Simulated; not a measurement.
# KNi2S2 (I4/mmm): equation of state

An exercise on one series of results from a longer session: the logs are not shown, and one member is left open.

Method: DFT PBE, scalar-relativistic, plane waves, PAW.

2 further runs of the same task are left out: 2 that didn't finish. Runs told in other sessions of the task aren't counted.

## The system as given

The structure is tetragonal, space group I4/mmm (No. 139). The conventional cell has a = 3.825 Å, b = 3.825 Å, c = 12.616 Å, α = 90.00°, β = 90.00°, γ = 90.00°. K (site symmetry 4/mmm) is surrounded by 8 S at 3.33 Å and 8 Ni at 3.69 Å and 4 K at 3.82 Å. Around Ni (site symmetry -4m2) lie 4 S at 2.26 Å. S (site symmetry 4mm) is surrounded by 4 Ni at 2.26 Å and 4 K at 3.33 Å.

As a file:

```cif
data_structure
_symmetry_space_group_name_H-M 'I4/mmm'
_symmetry_Int_Tables_number 139
_cell_length_a 3.8245
_cell_length_b 3.8245
_cell_length_c 12.6163
_cell_angle_alpha 90.000
_cell_angle_beta 90.000
_cell_angle_gamma 90.000
_cell_volume 184.54
loop_
_atom_site_label
_atom_site_type_symbol
_atom_site_symmetry_multiplicity
_atom_site_Wyckoff_symbol
_atom_site_fract_x
_atom_site_fract_y
_atom_site_fract_z
_atom_site_occupancy
K1 K 2 a 0.00000 0.00000 0.00000 1
Ni1 Ni 4 d 0.00000 0.50000 0.25000 1
S1 S 4 e 0.00000 0.00000 0.34571 1
```

This cell comes from an earlier session at PBE: 18.454 Å³/atom at -0.01 GPa, on a 10×10×10 mesh.

Volume factors to run: 0.980, 1.020, 0.960, 1.040, 1.070, 1.100, 0.945.

The first run:

Input file input.yaml:

```yaml
crystal:
  lattice:
    - [-1.8994216058, 1.8994216058, 6.265805986]
    - [1.8994216058, -1.8994216058, 6.265805986]
    - [1.8994216058, 1.8994216058, -6.265805986]
  atoms:
    - { symbol: K, position: [0.0, 0.0, 0.0] }
    - { symbol: Ni, position: [0.75, 0.25, 0.5], spin: 0.45 }
    - { symbol: Ni, position: [0.25, 0.75, 0.5], spin: 0.45 }
    - { symbol: S, position: [0.3457121889, 0.3457121889, 0.0] }
    - { symbol: S, position: [0.6542878111, 0.6542878111, 0.0] }
basis:
  ecutwfc: 420
  ecutrho_ratio: 4
kpoints:
  mp_grid: { grid: [10, 10, 10] }
hamiltonian:
  xc: pbe
scf:
  occupations: { method: gaussian, width: 0.05 }
output:
  forces: true
  stress: true
  eigenvalues: true
  populations: true
magnetization:
  spin_polarized: true
relax:
  f_tol: 0.01
  max_steps: 40
  cell: { stress_tol: 0.1, fix: [volume] }
```

On the command line:

```sh
$ dft run input.yaml --threads 4 --pin off --max-ram 7168MiB --backend cpu --events-out ev --progress --plain --runs-dir out
```

Steps of the session up to this table: Scaling the volume by 0.980; At 1.020 of the relaxed volume; Scaling the volume by 0.960; Volume × 1.040; Scaling the volume by 1.070; At 1.100 of the relaxed volume; Volume × 0.945.

One table of the session follows, with a row left open; its other results are not shown here.

It belongs to the step «The fit». 

| volume (Å³/atom) | energy (meV/atom) | pressure (GPa) | moment of atom 2 (μB) |
| --- | --- | --- | --- |
| 17.439 | 7.11 | 2.41 | 0.14 |
| 17.716 | 3.64 | 1.65 | 0.21 |
| 18.085 | 0.91 | 0.76 | 0.31 |
| 18.454 | 0.00 | -0.01 | 0.41 |
| 18.823 | 0.76 | -0.69 | 0.46 |
| 19.192 | 3.14 | -1.35 | 0.49 |
| 19.745 | ? | ? | ? |
| 20.299 | 17.95 | -2.85 | 0.60 |

Q: Estimate the row for volume (Å³/atom) = 19.745 from the others.

Worked estimate for «energy (meV/atom)». A straight line through the neighbours (19.192, 3.14) and (20.299, 17.95) gives 3.14 + (17.95 − 3.14) × (19.745 − 19.192) / (20.299 − 19.192) = 10.54; a parabola fitted to 3 rows on both sides gives 9.10.

As computed: energy (meV/atom): 9.33; pressure (GPa): -2.16; moment of atom 2 (μB): 0.55. In «energy (meV/atom)» the line misses by +1.21 and the parabola by -0.23.

To keep in mind: Warnings in the runs' records: stability check not made.

Time and hardware: 8 of the runs behind this (inputs of 5 atoms) took 45 to 68 s of wall time each (median 48 s), on 4 threads of Arm Neoverse V2. The hosts were shared, and the program was a development build.
